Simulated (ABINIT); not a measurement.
# CuCl2 (I4/mmm) in ABINIT: optical spectrum with LDA

Aim: the optical spectrum of CuCl2 with LDA.

Everything below comes from runs of ABINIT 10.8.3 (patched build). Logs are shortened: lines on timing, memory, paths and dates and some standing lists are left out, and cuts for length are marked. The log counts tension as positive stress, the text compression.

### Step 1. The structure

It takes space group I4/mmm (No. 139, tetragonal). The conventional cell has a = 4.510 Å, b = 4.510 Å, c = 13.720 Å, α = 90.00°, β = 90.00°, γ = 90.00°. Cu (site symmetry 4/mmm) has 4 Cl at 2.25 Å as nearest neighbours. Cl (site symmetry mmm) has 2 Cu at 2.25 Å as nearest neighbours.

Measurements of this composition are mostly on another form, of space group No. 12.

### Step 2. Optical spectrum, LDA

Input file run.abi:

```
# Datasets
ndtset 3

# Pseudopotentials
pp_dirpath "./"
pseudos "Cu.hgh, Cl.hgh"

# Structure
acell 3*1.0 Angstrom
rprim
    -2.2548590000     2.2548590000     6.8599030000
     2.2548590000    -2.2548590000     6.8599030000
     2.2548590000     2.2548590000    -6.8599030000
ntypat 2
znucl 29 17
natom 3
typat 1 2 2
xred
            0.0            0.0            0.0
            0.0            1/2            1/2
            1/2            0.0            1/2

# Plane-wave basis
ecut 761.918815 eV

# k points
ngkpt 8 8 8
nshiftk 1
shiftk 0.0 0.0 0.0
istwfk *1

# Exchange and correlation
ixc 7

# Bands and occupations
occopt 3
tsmear 0.00183747

# SCF cycle
nstep 80

# Output
iomode 3
prteig 0
prtebands 0

# Dataset 1: ground state
nband1 12
tolvrs1 1.0e-12
prtden1 1
prtwf1 0
kptopt1 1

# Dataset 2: empty bands at fixed density
iscf2 -3
getden2 1
nband2 18
nbdbuf2 4
tolwfr2 1.0e-12
nstep2 120
prtden2 0
kptopt2 1

# Dataset 3: wave functions and velocity matrix elements in the full zone
optdriver3 8
wfk_task3 "wfk_optics_fullbz"
getwfk3 2
nband3 14
kptopt3 1
prtevk3 1
inclvkb3 2
```

Input file optic.abi:

```
&FILES
 ddkfile_1 = 'runo_DS3_1_EVK.nc',
 ddkfile_2 = 'runo_DS3_2_EVK.nc',
 ddkfile_3 = 'runo_DS3_3_EVK.nc',
 wfkfile = 'runo_DS3_WFK.nc'
/
&PARAMETERS
 broadening = 0.005512,
 domega = 0.002,
 maxomega = 0.8,
 scissor = 0.000000,
 tolerance = 0.002
/
&COMPUTATIONS
 num_lin_comp = 2,
 lin_comp = 11,33,
 num_nonlin_comp = 0
/
```

Potentials or basis: HGH LDA.

On the command line:

```console
$ abinit run.abi > log 2>&1
$ optic optic.abi > optic.log 2>&1
```

run.abo:

```text
.Version 10.8.3 of ABINIT
 DATASET    1 : space group I4/m m m (#139); Bravais tI (body-center tetrag.)
================================================================================
 Values of the parameters that define the memory need for DATASET  1.
     intxc =       0    ionmov =       0      iscf =       7    lmnmax =       6
     lnmax =       6     mgfft =      72  mpssoang =       3    mqgrid =    3001
     natom =       3  nloc_mem =       1    nspden =       1   nspinor =       1
    nsppol =       1      nsym =      16    n1xccc =       0    ntypat =       2
    occopt =       3   xclevel =       1
       mpw =        6696          nfft =      373248          nkpt =          59
================================================================================
================================================================================
[... 13 lines left out ...]
 DATASET    3 : space group I4/m m m (#139); Bravais tI (body-center tetrag.)
================================================================================
 Values of the parameters that define the memory need for DATASET  3.
     intxc =       0    ionmov =       0      iscf =       7    lmnmax =       6
     lnmax =       6     mgfft =      72  mpssoang =       3    mqgrid =    3001
     natom =       3  nloc_mem =       1    nspden =       1   nspinor =       1
    nsppol =       1      nsym =      16    n1xccc =       0    ntypat =       2
    occopt =       3   xclevel =       1
       mpw =        6696          nfft =      373248          nkpt =          59
================================================================================
================================================================================

--------------------------------------------------------------------------------
------------- Echo of variables that govern the present computation ------------
--------------------------------------------------------------------------------
 -outvars: echo values of preprocessed input variables --------
            acell      1.8897261259E+00  1.8897261259E+00  1.8897261259E+00 Bohr
              amu      6.35460000E+01  3.54527000E+01
             ecut      2.80000000E+01 Hartree
           getden1          0
           getden2          1
           getden3          0
           getwfk1          0
           getwfk2          0
           getwfk3          2
             iscf1          7
             iscf2         -3
             iscf3          7
                       outvar_i_n : Printing only first  50 k-points.
              ixc           7
           jdtset        1    2    3
                       outvar_i_n : Printing only first  50 k-points.
         kptrlatt        8    0    0      0    8    0      0    0    8
          kptrlen      6.81770554E+01
            natom           3
            nband1         12
            nband2         18
            nband3         14
           nbdbuf1          0
           nbdbuf2          4
           nbdbuf3          0
           ndtset           3
            ngfft          72      72      72
[... 343 lines left out ...]
   0.00000    0.00000    0.00000    0.00000    0.00000    0.00000    0.00000    0.00000
   0.00000    0.00000
 prteigrs : prtvol=0 or 1, do not print more k-points.

--- !EnergyTerms
iteration_state     : {dtset: 2, }
comment             : Components of total free energy in Hartree
kinetic             :  1.12622712746351E+01
hartree             :  1.45040455983028E+01
xc                  : -5.82565771206429E+00
Ewald energy        : -1.27917001585962E+01
psp_core            :  3.18234700433370E-02
local_psp           : -4.37649164994781E+01
non_local_psp       :  5.94514070119200E+00
internal            : -3.06389933259653E+01
'-kT*entropy'       : -7.74888704780764E-04
total_energy        : -3.06397682146701E+01
...

--- !EnergyTermsDC
iteration_state     : {dtset: 2, }
comment             : '"Double-counting" decomposition of free energy'
band_energy         : -5.16597272834073E+00
Ewald energy        : -1.27917001585962E+01
psp_core            :  3.18234700433370E-02
xc_dc               : -1.27131441675543E+01
internal            : -3.06389935844479E+01
'-kT*entropy'       : -7.74888704780764E-04
total_energy_dc     : -3.06397684731527E+01
...

================================================================================
== DATASET  3 ==================================================================

--- !DatasetInfo
iteration_state: {dtset: 3, }
dimensions: {natom: 3, nkpt: 59, mband: 14, nsppol: 1, nspinor: 1, nspden: 1, mpw: 6696, }
cutoff_energies: {ecut:  28.0, pawecutdg:  -1.0, }
electrons: {nelect:   1.50000000E+01, charge:   0.00000000E+00, occopt:   3.00000000E+00, tsmear:   1.83747000E-03, }
meta: {optdriver: 8, wfk_task: 7, }
...

 mkfilename : getwfk/=0, take file _WFK from output of DATASET   2.

 Exchange-correlation functional for the present dataset will be:
  LDA: Perdew-Wang 92 LSD fit to Ceperley-Alder data - ixc=7
  J.P.Perdew and Y.Wang, PRB 45, 13244 (1992)

--------------------------------------------------------------------------------

 Computation of velocity matrix elements (DDK)

 Parameters extracted from the Abinit header:
    ecut:     28.0
    nkpt:    512
    mband:   18
    nsppol:  1
    nspinor: 1
    useylm:  0
    inclvkb: 2
    bmin: 1, bmax: 18
    Computing diagonal and off-diagonal matrix elements
    Between band index bmin: 1, bmax: 18

== END DATASET(S) ==============================================================
================================================================================

 -outvars: echo values of variables after computation  --------
            acell      1.8897261259E+00  1.8897261259E+00  1.8897261259E+00 Bohr
           etotal1    -3.0639768473E+01
           etotal2    -3.0639768473E+01
           etotal3     0.0000000000E+00
            fcart1    -0.0000000000E+00 -0.0000000000E+00 -0.0000000000E+00
                      -0.0000000000E+00 -0.0000000000E+00 -0.0000000000E+00
                      -0.0000000000E+00 -0.0000000000E+00 -0.0000000000E+00
            fcart3     0.0000000000E+00  0.0000000000E+00  0.0000000000E+00
                       0.0000000000E+00  0.0000000000E+00  0.0000000000E+00
                       0.0000000000E+00  0.0000000000E+00  0.0000000000E+00
            rprim     -2.2548590000E+00  2.2548590000E+00  6.8599030000E+00
                       2.2548590000E+00 -2.2548590000E+00  6.8599030000E+00
                       2.2548590000E+00  2.2548590000E+00 -6.8599030000E+00
           strten1     8.3855502207E-04  8.3855502207E-04  1.8607602582E-05
                       0.0000000000E+00  0.0000000000E+00  0.0000000000E+00
           strten3     0.0000000000E+00  0.0000000000E+00  0.0000000000E+00
                       0.0000000000E+00  0.0000000000E+00  0.0000000000E+00
           xangst      0.0000000000E+00  0.0000000000E+00  0.0000000000E+00
                       2.2548590000E+00  0.0000000000E+00  0.0000000000E+00
                       0.0000000000E+00  2.2548590000E+00  0.0000000000E+00
             xred      0.0000000000E+00  0.0000000000E+00  0.0000000000E+00
                      -9.0838323164E-18  5.0000000000E-01  5.0000000000E-01
                       5.0000000000E-01 -9.0838323164E-18  5.0000000000E-01
 Calculation completed.
```

optic_0001_0001-linopt.out:

```text
#calculated the component:  1  1  of dielectric function
 #broadening:    0.000000E+00    5.512000E-03
 #scissors shift:    0.000000E+00
 #energy window:    2.814181E+01eV    1.034193E+00Ha
 # Energy(eV)         Im(eps(w))
    2.721139E-01    1.072435E+01
    8.163416E-01    9.294425E-01
    1.360569E+00    3.086205E+00
    1.904797E+00    7.772546E-01
    2.449025E+00    2.676929E-01
    2.993252E+00    1.076540E-01
[... 32 lines left out ...]
    2.095277E+01    5.928964E-03
    2.149700E+01    5.289220E-03
[... 169 lines left out ...]
    1.904797E+00    7.134079E-02
    2.449025E+00    5.110656E-03
    2.993252E+00    8.297859E-03
[... 32 lines left out ...]
    2.095277E+01    6.482717E-03
    2.149700E+01    5.442652E-03
 # Energy(eV)         absorption coeff (in 10^6 m-1) = omega Im(eps) / c n(eps)
    1.632683E-01    5.575604E+00
    7.074960E-01    3.681071E+00
    1.251724E+00    9.330003E+00
    1.795951E+00    1.237999E+01
    2.340179E+00    3.252755E+00
    2.884407E+00    1.411935E+00
[... 32 lines left out ...]
    2.084392E+01    7.608618E-01
    2.138815E+01    6.814858E-01
```

It took 13 min on 1 thread of Arm Neoverse V1, shared host; peak memory 1.1 GiB.

Results:

* Free energy: -833.7506 eV
* Band gap on the k mesh: none (metal or under the smearing width)

Dielectric function (mean over the directions given):
| energy (eV) | real part | imaginary part |
| --- | --- | --- |
| 0.33 | -1.59 | 4.81 |
| 0.76 | 1.40 | 0.68 |
| 1.31 | 2.02 | 1.97 |
| 1.74 | 0.71 | 1.00 |
| 2.29 | 1.19 | 0.21 |
| 2.83 | 1.42 | 0.08 |
| 3.27 | 1.55 | 0.05 |
| 3.81 | 1.68 | 0.04 |
| 4.25 | 1.79 | 0.05 |
| 4.79 | 1.90 | 0.11 |
| 5.33 | 1.78 | 0.14 |
| 5.77 | 2.00 | 0.13 |
| 6.31 | 2.03 | 0.19 |
| 6.75 | 2.22 | 0.15 |
| 7.29 | 2.61 | 0.46 |
| 7.84 | 2.73 | 0.99 |
| 8.27 | 2.29 | 1.48 |
| 8.82 | 1.90 | 1.58 |
| 9.36 | 1.79 | 1.02 |
| 9.80 | 2.10 | 1.60 |
| 10.34 | 1.15 | 2.07 |
| 10.78 | 1.18 | 1.56 |
| 11.32 | 1.32 | 2.29 |
| 11.86 | 0.21 | 1.77 |
| 12.30 | 0.29 | 1.34 |
| 12.84 | 0.41 | 1.22 |
| 13.28 | 0.18 | 1.21 |
| 13.82 | 0.08 | 1.36 |
| 14.37 | -0.39 | 0.66 |
| 14.80 | -0.09 | 0.39 |
| 15.35 | 0.01 | 0.26 |
| 15.89 | 0.21 | 0.13 |
| 16.33 | 0.31 | 0.09 |
| 16.87 | 0.40 | 0.07 |
| 17.31 | 0.45 | 0.05 |
| 17.85 | 0.52 | 0.02 |
| 18.39 | 0.57 | 0.01 |
| 18.83 | 0.61 | 0.01 |
| 19.38 | 0.65 | 0.01 |
| 19.92 | 0.68 | 0.01 |

Caveat: the intraband (Drude) term is left out; spectra need much finer meshes, so this one isn't converged; independent-particle spectra lack excitons; HGH potentials are hard and often keep d shells in the core, so these values are rough; an odd number of electrons without spin polarisation forces a metal; a magnetic or distorted state may lie lower; the run has no spin polarisation; semilocal functionals often make such compounds metallic where correlation or magnetic order opens a gap, which also shifts bond lengths.
